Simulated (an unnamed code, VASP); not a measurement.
# B27P26O (O_P) in two plane-wave programs, part 2 of 2

One calculation is typed for both programs; each brings its own data sets. How far apart do they land? The cell is taken from a series of runs on this material, whose earlier steps may have relaxed, scaled, displaced or heated it; both programs get it as it stands.

VASP 6.6.1 and the unnamed code.

So far. Step 2 (VASP: single point, r2SCAN, pair 1): The run ends at a pressure of -4.93 GPa, with forces up to 0.053 eV/Å.

### Step 6. VASP: single point, r2SCAN, pair 2

Level of this step: r2SCAN; plane waves and PAW (B, P, O) (VASP).

The same cell, functional and mesh now go to VASP, with its own data sets.

The input, INCAR:

```
SYSTEM = B27P26O
PREC = Accurate
ENCUT = 580
EDIFF = 1E-06
NELM = 120
ISMEAR = 0
SIGMA = 0.01
LREAL = Auto
ALGO = Normal
METAGGA = R2SCAN
LASPH = .TRUE.
NELECT = 218
NBANDS = 152
LORBIT = 11
LWAVE = .FALSE.
LCHARG = .FALSE.
ISIF = 2
ISYM = 0
GGA_COMPAT = .FALSE.
EFERMI = MIDGAP
LMIXTAU = .TRUE.
KPAR = 4
```

The input, POSCAR:

```
B27P26O
1.0
    0.0000000000      6.8045562257      6.8045562257
    6.8045562257      0.0000000000      6.8045562257
    6.8045562257      6.8045562257      0.0000000000
B P O
27 26 1
Direct
    0.0003098445      0.0000568186      0.0008523713
    0.0002303993      0.0001465726      0.3344490490
    0.0026538142      0.9989093713      0.6664816598
    0.0002799267      0.3335922262      0.0009374171
    0.9996469376      0.3330939373      0.3338888021
    0.9992152123      0.3326151129      0.6661640815
    0.0026812099      0.6657288856      0.9996361517
    0.9992230680      0.6654316834      0.3333721085
    0.0233077952      0.6534489365      0.6543648152
    0.3335014726      0.0006448617      0.0013941896
    0.3324142997      0.9989101686      0.3368786508
    0.3333556307      0.0034871858      0.6675132606
    0.3323756423      0.3360688433      0.9996047983
    0.3320609177      0.3325989691      0.3333139129
    0.3200020188      0.3567695374      0.6542826953
    0.3333529948      0.6667236249      0.0042444889
    0.3201930968      0.6535745769      0.3572873347
    0.3434217210      0.6768345238      0.6774581026
    0.6669268199      0.0002961974      0.0009876699
    0.6667679599      0.0001235165      0.3344052542
    0.6672915841      0.0007402200      0.6675573743
    0.6667407111      0.3336994048      0.0008053343
    0.6667078027      0.3336688251      0.3344245239
    0.6654544439      0.3361523892      0.6664925784
    0.6672495452      0.6668687060      0.0014489642
    0.6654983645      0.6658404345      0.3367999777
    0.6702121916      0.6667377794      0.6674317883
    0.2497856973      0.2489116008      0.2496061180
    0.2485461788      0.2524089184      0.5826667664
    0.2490061295      0.2583298030      0.9107535507
    0.2485451322      0.5819218141      0.2531682512
    0.2527044307      0.5860708993      0.9150870259
    0.2489928067      0.9100485214      0.2591726609
    0.2526892194      0.9143989058      0.5868619806
    0.2505639465      0.9171920204      0.9179680821
    0.5826566863      0.2502557968      0.2509376289
    0.5765674342      0.2584176510      0.5831491639
    0.5827668182      0.2508714211      0.9169060387
    0.5766267652      0.5824370514      0.2591147943
    0.5809985727      0.5861376812      0.5867884374
    0.5838496737      0.5839413573      0.9179447797
    0.5828053503      0.9162201402      0.2515589482
    0.5838687840      0.9172308198      0.5846667227
    0.5834768008      0.9168654895      0.9175861708
    0.9164810698      0.2498833534      0.2506486031
    0.9154481545      0.2488864876      0.5840155750
    0.9168607044      0.2501783890      0.9168116752
    0.9155011869      0.5832489149      0.2496043651
    0.9190151944      0.5819673146      0.5827394926
    0.9249369551      0.5823323264      0.9108358960
    0.9168839244      0.9160219718      0.2509632029
    0.9249604653      0.9099900700      0.5831594780
    0.9174634942      0.9161536588      0.9169039039
    0.2309460071      0.5642890200      0.5652916230
```

The input, KPOINTS:

```
Points of the shifted mesh
8
Reciprocal
 0.2500000000  0.2500000000  0.2500000000 1
 0.2500000000  0.2500000000  0.7500000000 1
 0.2500000000  0.7500000000  0.2500000000 1
 0.2500000000  0.7500000000  0.7500000000 1
 0.7500000000  0.2500000000  0.2500000000 1
 0.7500000000  0.2500000000  0.7500000000 1
 0.7500000000  0.7500000000  0.2500000000 1
 0.7500000000  0.7500000000  0.7500000000 1
```

The projector-augmented-wave data sets are B, P and O (PBE family, release 64).

The run is started by

```sh
$ mpirun -np 8 vasp_std
```

Numbers of over 12 decimals in the logs are rounded to 6 here.

What it wrote:

```text
[banner, memory and clock lines left out]
running    8 mpi-ranks, on    1 nodes
[...]
[... a notice as in an earlier step ...]

 [... a notice as in an earlier step ...]

 LDA part: xc-table for (None), standard interpolation
 POSCAR, INCAR and KPOINTS ok, starting setup
[...]
entering main loop
       N       E                     dE             d eps       ncg     rms          rms(c)
DAV:   1     0.661152152770E+03    0.66115E+03   -0.10671E+05  2432   0.145E+03
DAV:   2    -0.430195715792E+03   -0.10913E+04   -0.10303E+04  2936   0.241E+02
DAV:   3    -0.505629060609E+03   -0.75433E+02   -0.74284E+02  3056   0.584E+01
DAV:   4    -0.507248664191E+03   -0.16196E+01   -0.16076E+01  3040   0.905E+00
DAV:   5    -0.507286597990E+03   -0.37934E-01   -0.37828E-01  3032   0.128E+00BRMIX: very serious problems
 the old and the new charge density differ
 old charge density:   217.00000 new  218.00000
BRMIX: very serious problems
 the old and the new charge density differ
 old charge density:   217.00000 new  218.00000
BRMIX: very serious problems
 the old and the new charge density differ
 old charge density:   217.00000 new  218.00000
BRMIX: very serious problems
 the old and the new charge density differ
 old charge density:   217.00000 new  218.00000
    0.405E+01
DAV:   6    -0.476271138340E+03    0.31015E+02   -0.28719E+01  2784   0.119E+01    0.248E+01
DAV:   7    -0.448582591366E+03    0.27689E+02   -0.77069E+00  2968   0.721E+00    0.655E+00
DAV:   8    -0.455116399709E+03   -0.65338E+01   -0.83176E+00  2752   0.749E+00    0.245E+00
DAV:   9    -0.454338493358E+03    0.77791E+00   -0.17066E+00  2704   0.343E+00    0.146E+00
[...]
DAV:  18    -0.454636112536E+03    0.14611E-05   -0.18491E-05  2808   0.164E-02    0.480E-03
DAV:  19    -0.454636118108E+03   -0.55720E-05   -0.47319E-06  2536   0.681E-03    0.193E-03
DAV:  20    -0.454636117459E+03    0.64851E-06   -0.10729E-06  1688   0.425E-03
   1 F= -.45463612E+03 E0= -.45463612E+03  d E =0.000000E+00
```

Parts of OUTCAR (step 6):

```text
  Total        1.7551628      1.7378003      1.7822239      4.6614777      4.6783822      4.6687937
  in kB        4.4627090      4.4185629      4.5315150     11.8523583     11.8953402     11.8709602
  external PRESSURE =       4.4709289 kB  Pullay stress =       0.0000000 kB

 POSITION                                       TOTAL-FORCE (eV/Angst)
 -----------------------------------------------------------------------------------
      0.00619      0.00791      0.00249        -0.003035     -0.001433      0.002824
      2.27677      2.27735      0.00257        -0.002073      0.003218      0.003750
     11.33225      4.55317      6.81519         0.002425      0.005838      0.007229
      2.27633      0.00828      2.27185         0.001952     -0.002754      0.001319
      4.53852      9.07412      9.06871        -0.001092     -0.003085      0.002015
      6.79625     11.33217      9.06251        -0.002518     -0.000937     -0.008003
     11.33207      6.82032      4.54823         0.001949      0.006614      0.002985
      6.79642      9.06772     11.32724        -0.004226     -0.003623     -0.005563
      8.89909      4.61126      4.60503         0.030518     -0.021799     -0.018007
      0.01387      2.27882      2.27372         0.002545     -0.001559     -0.002070
      9.08945      4.55424      9.05907         0.000335     -0.008566     -0.002465
      4.56586      6.81047      2.29207         0.002948     -0.008730      0.008986
      9.08867      9.06354      4.54847         0.005704     -0.000887     -0.000963
      4.53124      4.52758      4.52272        -0.003393     -0.003915     -0.008035
[...]
-----------------------------------------------------------------------------------
    total drift:                                0.031216      0.029310      0.014326

  FREE ENERGIE OF THE ION-ELECTRON SYSTEM (eV)
  ---------------------------------------------------
  free  energy   TOTEN  =      -454.6361174590 eV

  energy  without entropy=     -454.6361174590  energy(sigma->0) =     -454.63611746

[... 2 parts as in an earlier step ...]
```

The run ends at a pressure of 0.45 GPa, with forces up to 0.046 eV/Å.

### Step 7. Comparison

The two programs side by side:

```
              quantity  unnamed  VASP  difference
gap on the k mesh (eV)   0.521  0.532      -0.011
```

The largest component of a force difference here is 39 meV/Å. A gap on the mesh is an upper bound, since the band edges may lie between its points. The cell carries a charge of -1 e against a uniform background, so its pressure also hangs on how the neutralising background is counted, and in a defect's cell a gap may be the spacing between its levels.

### Step 8. What came out

```yaml
difference_in_gap_on_the_k_mesh_single_point_r2scan_pair_1: -0.021 eV
r_m_s_force_difference_single_point_r2scan_pair_1: 7.5 meV/Å
difference_in_gap_on_the_k_mesh_single_point_r2scan_pair_2: -0.011 eV
r_m_s_force_difference_single_point_r2scan_pair_2: 7.8 meV/Å
```

**Reading.** The r.m.s. force difference is 7.8 meV/Å (single point, r2SCAN, pair 2), within the 12 meV/Å picked in this series as the mark of a large difference. Such differences can come from data sets, numerical settings and the points named under the comparisons, not from the functional's error against experiment.

[Lines on the potential files, build, host, timing and source positions are cut from VASP's logs without a mark.]

[Logs are printed without paths, hosts, clocks, repeated set-up lines and the standing remarks that a program may print on its own settings, such as how far it seeks lower states.]

[Hosts, paths, dates, database ids (printed as entryN), source tags and the programs' standing remarks are cut or masked in the printed files.]

[VASP runs that did not converge can be left out without a line of their own.]
